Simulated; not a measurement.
**BaZnCO3F2: 67Zn NMR of the central transition**

Cell: a Materials Project structure (computed, not necessarily an observed phase), ions relaxed with PBE at fixed cell.

Space group P6_3/m (No. 176); a = 4.9202, c = 10.1336 Å, γ = 120.00°.

```csv
site,Wyckoff,site symmetry,x,y,z
Ba,2b,-3..,0.0000,0.0000,0.0000
Zn,2c,-6..,0.3333,0.6667,0.2500
C,2d,-6..,0.6667,0.3333,0.2500
O,6h,m..,0.6198,0.7231,0.7500
F,4f,3..,0.6667,0.3333,0.9517
```

One atom of each set is listed.

All values are calculated (DFT, PBE, plane waves and PAW, scalar-relativistic, 420 eV cutoff, Γ-centred 5×5×3 k-points, Fermi–Dirac smearing 0.02 eV), not measured.

67Zn has I = 5/2 and Q = 122.0 mb (Pyykkö 2018); at 35.2 T its Larmor frequency is ν₀ = 94.0 MHz. Only the quadrupole interaction is simulated: positions count from each site's isotropic chemical shift, and J coupling is left out, as are shift anisotropy and dipolar coupling, which fast spinning averages.

(1) Simulate the second-order pattern (fast magic-angle spinning, Gaussian broadening 0.1 kHz) of site Zn (3 O at 2.04 Å, 2 F at 2.04 Å).

Answers

(1) The calculation gives C_Q = -5.72 MHz and η = 0.00, so ν_Q = 0.858 MHz and the centre of gravity lies at -22.2 ppm (-2.09 kHz).

| offset (kHz) | height |
| --- | --- |
| -5.426 | 0 |
| -5.267 | 1 |
| -5.107 | 4 |
| -4.947 | 4 |
| -4.787 | 4 |
| -4.627 | 4 |
| -4.468 | 4 |
| -4.308 | 4 |
| -4.148 | 5 |
| -3.988 | 5 |
| -3.829 | 5 |
| -3.669 | 5 |
| -3.509 | 5 |
| -3.349 | 21 |
| -3.189 | 76 |
| -3.030 | 45 |
| -2.870 | 36 |
| -2.710 | 32 |
| -2.550 | 30 |
| -2.390 | 29 |
| -2.231 | 29 |
| -2.071 | 29 |
| -1.911 | 29 |
| -1.751 | 30 |
| -1.591 | 31 |
| -1.432 | 34 |
| -1.272 | 37 |
| -1.112 | 44 |
| -0.952 | 58 |
| -0.792 | 100 |
| -0.633 | 10 |
| -0.473 | 0 |

An axis of threefold or higher order runs through Zn, so V_zz lies along it and η is zero.

Time and hardware: the run behind this (16 atoms in its input) took 31 s (wall time) on one thread of Arm Neoverse V2. Command: `dft run input.yaml --threads 1 --pin off --max-ram 2560MiB --backend cpu --events-out ev --progress --plain --runs-dir out`. The host was shared, so the time is rough. The program was a development build.
